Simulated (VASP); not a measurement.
Wanted: the native input for a VASP 6.6.1 run.

| Quantity | Value |
| --- | --- |
| Task | relaxation of the atoms |
| Functional | r2SCAN |
| Dispersion | rVV10 |
| Potentials or basis | VASP PAW PBE potentials, release 64 (P, B) |
| Cutoff | 520 eV |
| k mesh | 10 × 10 × 10 |
| Occupations | gaussian, width 0.05 eV |
| Spin | collinear spin, ferromagnetic start |
| Starting moments | [0.5, 0.0] μB |
| Further INCAR settings | ALGO = Normal; EDIFF = 1e-07; IBRION = 2; EDIFFG = -0.005; NSW = 40 |

The structure of BP lies in POSCAR:

```
BP
1.0
   -0.0193200000      2.3140350000      2.2933640000
    2.1802300000      0.0355310000      2.2385130000
    2.2482360000      2.3271900000     -0.0324750000
P B
1 1
Selective dynamics
Direct
    0.7500000000      0.7500000000      0.7500000000  F F F
    0.0000000000      0.0000000000      0.0000000000  T T T
```

The cell isn't the ideal one: cell strained at random at fixed volume.

These files were run (other wordings do the same):

INCAR

```
SYSTEM = BP
  ALGO = Normal
  BPARAM = 11.95
  CPARAM = 0.0093
  EDIFF = 1E-7
  EDIFFG = -0.005
  ENCUT = 520
  IBRION = 2
  ISIF = 2
  ISMEAR = 0
  ISPIN = 2
  IVDW_NL = 2
  LASPH = .TRUE.
  LCHARG = .FALSE.
  LMIXTAU = .TRUE.
  LORBIT = 11
  LREAL = .FALSE.
  LUSE_VDW = .TRUE.
  LWAVE = .FALSE.
  MAGMOM = 0.5 0
  METAGGA = R2SCAN
  NELM = 100
  NSW = 40
  PREC = Accurate
  SIGMA = 0.05
```

KPOINTS

```
k-points
0
G
  10 10 10
  0 0 0
```

Potentials or basis: VASP PAW PBE potentials, release 64 (P, B).

Command:

```console
$ cat potpaw_PBE.64/P/POTCAR potpaw_PBE.64/B/POTCAR > POTCAR
$ mpirun -np 1 vasp_std > vasp.out
```

Results of the run:

```json
{
  "Energy gained by relaxing": "1.4 meV/atom",
  "Ionic steps": "4",
  "Pressure after relaxing": "-1.1 GPa",
  "Band gap on the k mesh": "0.81 eV, indirect (least direct gap 2.90 eV)",
  "Net moment": "0.00 μB per cell",
  "Valence electrons inside the program's atomic spheres": "P 2.57; B 1.95"
}
```

Caveat: the PAW data sets were made with another functional, which shifts forces and pressure a little.

Wall time 14 min on 1 thread of Intel(R) Xeon(R) Platinum 8488C (Sapphire Rapids), on a shared host, peak memory 0.33 GiB.
